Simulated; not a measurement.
All numbers below come from DFT PBE, scalar-relativistic, plane waves, PAW. Settings: cutoff 420 eV, Γ-centred meshes spaced at most about 0.3 Å⁻¹, and about 0.25 Å⁻¹ or finer for metals (2π included), Gaussian smearing. No spin polarisation in the final relaxations.

Temperature and zero-point effects are left out.

Two forms of Al₃Cu₂ were relaxed alike.

A.

```
CELL_PARAMETERS angstrom
4.65621 0.00000 0.00000
-2.32810 4.03239 0.00000
0.00000 0.00000 4.86413
ATOMIC_POSITIONS crystal
Al 0.33333 0.66667 0.00000
Al 0.66667 0.33333 0.00000
Al 0.00000 0.00000 0.00000
Cu 0.33333 0.66667 0.50000
Cu 0.66667 0.33333 0.50000
```

B.

```
CELL_PARAMETERS angstrom
4.65277 0.00000 0.00000
0.00000 4.65277 0.00000
0.00000 0.00000 4.72405
ATOMIC_POSITIONS crystal
Al 0.50000 0.50000 0.00000
Al 0.00000 0.50000 0.50000
Al 0.50000 0.00000 0.50000
Cu 0.00000 0.50000 0.00000
Cu 0.50000 0.00000 0.00000
```

Task: Which would you expect to be lower, and how large is the difference?

Result: A is lower, by 14 meV/atom. A has space group P6/mmm (No. 191), 18.3 Å³/atom and no gap on its mesh; B has space group P4/mmm (No. 123), 20.5 Å³/atom and no gap. Counting all near atoms (those within 1.25 times the shortest distance at each site; a plus sign parts nearer from farther groups; a slash parts the counts of unlike sites), A has Al 6/2+6, Cu 2+3 and B has Al 2/4, Cu 4. The denser one is the lower, and pressure would at first widen the difference. Even the lower one lies +0.44 eV/atom against the reference forms of the elements (uncorrected), so neither is stable at this level. Both come from invented guesses. A third cell relaxed alike, in P-3m1 (a Materials Project cell), lies 0.60 eV/atom below the lower of the two.

The k mesh leaves some 4 meV/atom of noise in the energy of each metallic cell. Cells relaxed within their symmetry can be saddle points.

The two forms are nearly degenerate because each gives up something that an Al-Cu alloy wants. In A, flat triangular Al sheets alternate with Cu honeycombs, which gives more neighbours and a smaller volume, but many of the contacts are Al-Al or Cu-Cu, and one Al site faces the empty Cu hexagons with no near Cu at all. B has only Al-Cu contacts, which favours charge transfer and Al sp-Cu hybridisation, but its framework is very open for a metal. The better packing of A probably just outweighs the better chemical order of B.

The positive formation energies therefore reflect poor geometry, not a lack of affinity between Al and Cu. The P-3m1 cell lies far enough down to be bound against the elements, as expected for this alloy system. It is probably the Ni₂Al₃ type, a vacancy-ordered CsCl derivative that combines dense packing with many unlike neighbours. Whether it is stable against neighbouring Al-Cu compounds isn't shown.

Run times: 3 of the runs behind this (PBE cell relaxation; inputs of 5 atoms) took 35 to 58 s of wall time each, on one thread of Intel Xeon Platinum 8488C (Sapphire Rapids). Launch command: `dft run input.yaml --threads 1 --pin off --max-ram 2560MiB --backend cpu --events-out ev --progress --plain --runs-dir out`. The hosts were shared, and the program was a development build.
